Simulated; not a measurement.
Input of a run:

Contents of input.yaml:

```yaml
crystal:
  lattice:
    - [1.58090606, -4.24111568, 0.0]
    - [1.58090606, 4.24111568, 0.0]
    - [0.0, 0.0, 3.0951265]
  atoms:
    - { symbol: W, position: [0.14461477, 0.85538523, 0.25] }
    - { symbol: W, position: [0.85538523, 0.14461477, 0.75] }
    - { symbol: B, position: [0.43897816, 0.56102184, 0.25] }
    - { symbol: B, position: [0.56102184, 0.43897816, 0.75] }
hamiltonian:
  xc: r2scan
  pseudopotentials: { kind: paw }
  hubbard: { sites: [{ species: W, l: d, u_eff: 5.0 }] }
kpoints:
  mp_grid: { grid: [9, 9, 9] }
scf:
  occupations: { method: fermi_dirac, width: 0.05 }
  n_extra_bands: 10
output:
  forces: true
  stress: true
  eigenvalues: true
  dos: { projected: true, de: 0.05, nscf_kmesh: { grid: [14, 14, 14] } }
```

Potentials or basis: built-in PAW.

The run is started by

```bash
$ dft run input.yaml --threads 2 --pin off --max-ram 5632MiB --backend cpu --events-out ev --progress --plain --runs-dir out
```

(1) Predict the pressure.

(2) What does it give for the largest force?

Results:

(1) 0.6 GPa.

(2) 0.127 eV/Å.

Caveat: U without spin polarisation on a metal has little footing; the PAW data sets come from PBE, with cores solved anew for the run's functional, which leaves a small shift of forces and pressure; the U is typed as a test and isn't derived for this compound; the density of states is complete only up to the lowest level of the last band computed.

The run behind this (4 atoms in its input) took 30 s on 2 threads of Arm Neoverse V1, with a peak memory of 0.87 GiB. The host was shared with other jobs. The program was a development build.
